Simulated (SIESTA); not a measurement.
An input for SIESTA 5.4.2 (MgCl2):

The input MgCl2.fdf:

```
SystemName                      MgCl2
SystemLabel                     MgCl2
NumberOfSpecies                 2
NumberOfAtoms                   6
%block ChemicalSpeciesLabel
  1  17 Cl
  2  12 Mg
%endblock ChemicalSpeciesLabel

LatticeConstant                 3.6410006500 Ang
%block LatticeParameters
  1.0000000000 1.0000000000 6.4964064206 90.0000000000 90.0000000000 120.0000000000
%endblock LatticeParameters
AtomicCoordinatesFormat         Fractional
%block AtomicCoordinatesAndAtomicSpecies
     0.6666666667     0.3333333334     0.3170788833  1  Cl
     0.0000000000     0.0000000000     0.3747115639  2  Mg
     0.3333333333     0.6666666666     0.4323442445  1  Cl
     0.6666666667     0.3333333334     0.5676557555  1  Cl
     0.0000000000     0.0000000000     0.6252884361  2  Mg
     0.3333333333     0.6666666666     0.6829211167  1  Cl
%endblock AtomicCoordinatesAndAtomicSpecies

%block kgrid.MonkhorstPack
    8   0   0  0.0
    0   8   0  0.0
    0   0   1  0.0
%endblock kgrid.MonkhorstPack
XC.Functional                   GGA
XC.Authors                      PBE
PAO.BasisSize                   DZP
PAO.EnergyShift                 0.003 Ry
Mesh.Cutoff                     800
OccupationFunction              FD
ElectronicTemperature           0.05 eV
Slab.DipoleCorrection           vacuum
MaxSCFIterations                100
SCF.MustConverge                false
SCF.Mixer.Method                Pulay
SCF.Mixer.Weight                0.25
SCF.Mixer.History               8
SCF.DM.Tolerance                5.0e-05
SCF.H.Tolerance                 1.0e-03 eV
WriteForces                     true
Charge.Mulliken                 end
Charge.Hirshfeld                end
Charge.Voronoi                  end
SaveRho                         true
SaveElectrostaticPotential      true
%block PAO.Basis
  Mg 4
  n=2 0 2
    2.604 0.000
  n=3 0 2
    8.245 0.000
  n=2 1 2
    2.943 0.000
  n=3 1 1
    8.245
%endblock PAO.Basis
```

Potentials or basis: PseudoDojo 0.4 standard (PBE files), DZP (energy shift 0.003 Ry; two zetas on semicore shells).

Launch:

```bash
$ siesta MgCl2.fdf > MgCl2.out 2>&1
```

**Question.** Does this run start?

**Answer.** The run stopped without a result. It printed:

MgCl2.out:

```text
Version         : 5.4.2

                           ***********************
                           *  WELCOME TO SIESTA  *
                           ***********************

 NOTE: Siesta V5 introduces some new defaults for basis-set generation
 NOTE: which might lead to slightly different numerical results.
 NOTE: Please see the manual for full details and compatibility measures.

[... 329 lines left out ...]
       potential(ionic) =  -35.154012

SPLIT: Basis orbitals for state 3p
STOP Stopping Program
*************************************************************
ERROR

FDF module: fdf_physical:  no unit specified for MeshCutoff

     File: fdf.F90
[... 77 lines left out ...]
redata: Spin configuration                          = none
redata: Number of spin components                   = 1
redata: Time-Reversal Symmetry                      = T
redata: Spin spiral                                 = F
redata: Long output                                 =   F
redata: Number of Atomic Species                    =        2
redata: Charge density info will appear in .RHO file
redata: Write Mulliken charges (when)               = end
redata: Write Mulliken Pop.                         = Atomic and Orbital charges
redata: Write Hirshfeld charges (when)              = end
redata: Write Voronoi charges (when)                = end
redata: Write spin charge (when)                    = none
redata: Matel table size (NRTAB)                    =     1024
```

Run time: the PBE single point behind this (6 atoms in its input) lasted 0.17 s of wall time on one thread of Arm Neoverse V2. The host was shared with other jobs.
